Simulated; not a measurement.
Sc2C: convergence with ecutrho ratio

Input of the first run (ecutrho ratio 4); the others differ in this setting and in those tied to it:

File input.yaml:

```yaml
crystal:
  lattice:
    - [3.3328371529, 0.0, 0.0]
    - [-1.6664185764, 2.8863216411, 0.0]
    - [0.0, 0.0, 5.64986816]
  atoms:
    - { symbol: Sc, position: [0.3333333333, 0.6666666667, 0.28243633] }
    - { symbol: Sc, position: [0.6666666667, 0.3333333333, 0.71756367] }
    - { symbol: C, position: [0.0, 0.0, 0.5] }
hamiltonian:
  xc: lda
  pseudopotentials: { kind: paw, source: jth, xc_functional: pbe }
kpoints:
  mp_grid: { grid: [8, 8, 4] }
scf:
  occupations: { method: fermi_dirac, width: 0.05 }
output:
  forces: true
  stress: true
  eigenvalues: true
basis:
  ecutrho_ratio: 4
```

Potentials or basis: JTH PAW.

The run is started by

```bash
$ dft run input.yaml --threads 2 --pin off --max-ram 5632MiB --backend cpu --events-out ev --progress --plain --runs-dir out
```

The cell comes from a database or a generator and needn't be the stable form of this composition.

Hardware: 2 threads of Intel(R) Xeon(R) Processor @ 2.50GHz (Skylake/Cascade Lake), with other jobs on the host.

```
ecutrho ratio  energy less the tightest run, at zero smearing (meV/atom)  SCF cycles  CPU time (s)  peak memory (GiB)
            4                                                       0.01           9            17                0.5
            5                                                       0.00           9            18               0.53
            6                                                       0.00           9            19               0.56
            8                                                       0.00           9            19               0.62
           10                                                       0.00           9            19               0.69
           12                                                       0.00           9            20               0.78
```

Against the tightest run, the energy stays within 1 meV/atom from 4 on. The tightest run that finished is the yardstick and may itself not be fully converged.
